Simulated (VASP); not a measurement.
Crystal: HBr.

```
CELL_PARAMETERS angstrom
0.00000 2.82000 3.03150
2.77750 0.00000 3.03150
2.77750 2.82000 0.00000
ATOMIC_POSITIONS crystal
H 0.00000 0.00000 0.00000
Br 0.50000 0.50000 0.50000
```

Base run:

```yaml
Program: VASP 6.6.1
Functional: PBE
Potentials_or_basis: VASP PAW PBE potentials, release 64 (H, Br)
Cutoff: 520 eV
k_mesh: 7 × 7 × 7
Occupations: fermi-dirac, width 0.02 eV
Spin: no spin polarisation
```

Its results: band gap on the k mesh none (metal or under the smearing width); pressure -7.1 GPa.

Question: The run is repeated on the same cell with these changes: functional from PBE to PBEsol. What comes out?

Answer: Band gap on the k mesh none (metal or under the smearing width); pressure -8.5 GPa.

PBEsol binds more tightly than PBE, so the same cell stands under less pressure.

Caveats: the PAW data sets were made with another functional, which shifts forces and pressure a little (some runs).

Time and hardware: two timed runs behind this (inputs of 2 atoms) took 17 s of wall time each, on one MPI rank of AMD EPYC 9R45 (Zen 5) or Intel Xeon Platinum 8488C (Sapphire Rapids). The hosts were shared, so the times are rough.
